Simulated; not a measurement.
# Sensitivity of the gradients in BaCeO₃ to the input

This input was run with an electronic-structure code:

```yaml
crystal:
  lattice:
    - [3.1434276765, 1.8148588152, 5.0379275096]
    - [-3.1434276765, 1.8148588152, 5.0379275096]
    - [0.0, -3.6297176304, 5.0379275096]
  atoms:
    - { symbol: Ba, position: [0.25, 0.25, 0.25] }
    - { symbol: Ba, position: [0.75, 0.75, 0.75] }
    - { symbol: Ce, position: [0.0, 0.0, 0.0] }
    - { symbol: Ce, position: [0.5, 0.5, 0.5] }
    - { symbol: O, position: [0.81743627, 0.25, 0.68256373] }
    - { symbol: O, position: [0.68256373, 0.81743627, 0.25] }
    - { symbol: O, position: [0.25, 0.68256373, 0.81743627] }
    - { symbol: O, position: [0.18256373, 0.75, 0.31743627] }
    - { symbol: O, position: [0.75, 0.31743627, 0.18256373] }
    - { symbol: O, position: [0.31743627, 0.18256373, 0.75] }
kpoints:
  mp_grid: { grid: [4, 4, 4] }
scf:
  occupations: { method: fermi_dirac, width: 0.02 }
hamiltonian:
  xc: pbe
  pseudopotentials: { kind: paw }
output:
  forces: true
  stress: true
  populations: true
  efg:
    quadrupole_moments_barn: { Ba: 0.236, O: -0.02558 }
    contact_densities: true
basis:
  xc_grid: 3
```

It converged. Of its output the block on the nuclei alone is shown, without the SCF iterations, energies, forces and stress (one atom of each set):

```
--- PAW observables at the nuclei: V_zz in 10²¹ V/m², potentials from the cell's mean, atoms counted from 1 ---
  atom   1  Ba V_zz =    +7.582620   η = 0.0000   by run symmetry: allowed   C_q = +43.2699 MHz
            electrostatic potential = -9625.832563 V   contact ρ = 2065456.667899 e/Å³
  atom   3  Ce V_zz =    +5.928720   η = 0.0000   by run symmetry: allowed
            electrostatic potential = -10133.855148 V   contact ρ = 2443442.938858 e/Å³
  atom   5  O  V_zz =    +1.159786   η = 0.8243   by run symmetry: allowed   C_q = -0.7174 MHz
            electrostatic potential = -627.514964 V   contact ρ = 2158.780465 e/Å³
```

(1) Can these gradients be trusted, and how do they compare with a run on standard settings?

Answers

(1) They agree with the standard run. Against the standard input the change is `basis.xc_grid`: not typed → 3. A site carries the number of its first atom; V_zz in 10²¹ V/m².

```json
{"site": "Ba", "V_zz standard": "7.58", "η standard": "0.00", "V_zz here": "7.58", "η here": "0.00"}
{"site": "Ce", "V_zz standard": "5.93", "η standard": "0.00", "V_zz here": "5.93", "η here": "0.00"}
{"site": "O", "V_zz standard": "1.16", "η standard": "0.82", "V_zz here": "1.16", "η here": "0.82"}
```

All printed values agree. SCF iterations: 7 and 7.

On the reference run: Without spin–orbit coupling the gradients at and beside Ce can be off by some per cent, at some sites by more.

Run times: two timed runs behind this (inputs of 10 atoms) needed 11 s of wall time each, on one thread of Arm Neoverse V2. Launch command: `dft run input.yaml --threads 1 --pin off --max-ram 3072MiB --backend cpu --events-out ev --progress --plain --runs-dir out`. The hosts were shared, so the times are rough. The program was a development build.
